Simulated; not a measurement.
PtS2: the effect of functional

PtS2:

```
Pt S
1.0
     3.56667    0.00000    0.00000
    -1.78333    3.08882    0.00000
     0.00000    0.00000    5.07217
Pt S
1 2
Direct
  0.00000 0.00000 0.00000
  0.66667 0.33333 0.77300
  0.33333 0.66667 0.22700
```

The cell isn't the ideal one: volume scaled by 1.02.

Alike in all runs:

```yaml
Program: an electronic-structure code
Task: single point
Potentials_or_basis: all-electron LAPW, scalar-relativistic
Cutoff: 270 eV (chosen from the basis error)
Basis_error_allowed: 0.002 eV/atom
k_mesh: 9 × 9 × 5
Occupations: fermi-dirac, width 0.05 eV
Spin: no spin polarisation
```

| functional | gap on the mesh (eV) | pressure (GPa) | largest force (eV/Å) |
| --- | --- | --- | --- |
| LDA | ? | ? | ? |
| PBEsol | 0.94 | 3.2 | 0.65 |
| r2SCAN | 1.17 | 5.9 | 0.91 |

Problem. What does the run with functional LDA give?

Solution. gap on the mesh 0.89 eV; pressure 0.5 GPa; largest force 0.51 eV/Å.

Caveats: spin-orbit coupling is left out, which moves the levels of the heavy elements; an odd mesh through Γ misses points on the zone boundary, where band edges often lie.

Wall-clock times with 3 atoms in the input: LDA single point, 14 s; PBEsol single point, 14 s; r2SCAN single point, 16 s. They ran on 2 threads of Arm Neoverse V2. The times give a sense of scale, and aren't a controlled comparison. The hosts were shared with other jobs. The program was a development build.
